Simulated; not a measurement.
## NbRu3: how the free axis answers a strain

NbRu3, Pm-3m, a = 3.851 Å. The structure is a COD entry; whether it is the stable form wasn't checked. The program: PBEsol, PAW, 420 eV, Γ-centred 14×14×14 mesh on 4 atoms, Gaussian smearing 0.10 eV; no spin polarisation. Series: biaxial strain in the a-b plane, c and atoms relaxed; x is the strain in per cent. y is the change of c in per cent of 3.851 Å.

```tsv
x (%)	y (%)
-6.0	?
-4.0	4.90
-2.0	2.27
0.0	0.00
2.0	-2.16
4.0	-4.50
6.0	-6.75
```

Q: Fit y = c1 x + c2 x² to the other rows, say what c1 measures, and predict the missing y.

A: Least squares on the rows shown. y = −1.170 x + 0.008963 x². With no stress along c, c1 = −2C12/C11 = -1.170. At x = -6.0 the fit asked for gives 7.34 %. The run gave 7.34 %, the same to the digits shown.

Cost: 7 of the runs behind this (inputs of 4 atoms) needed 12 s to 4 min of wall time each (median 3.3 min), on one thread of Arm Neoverse V1. The hosts were shared with other jobs. The program was a development build.
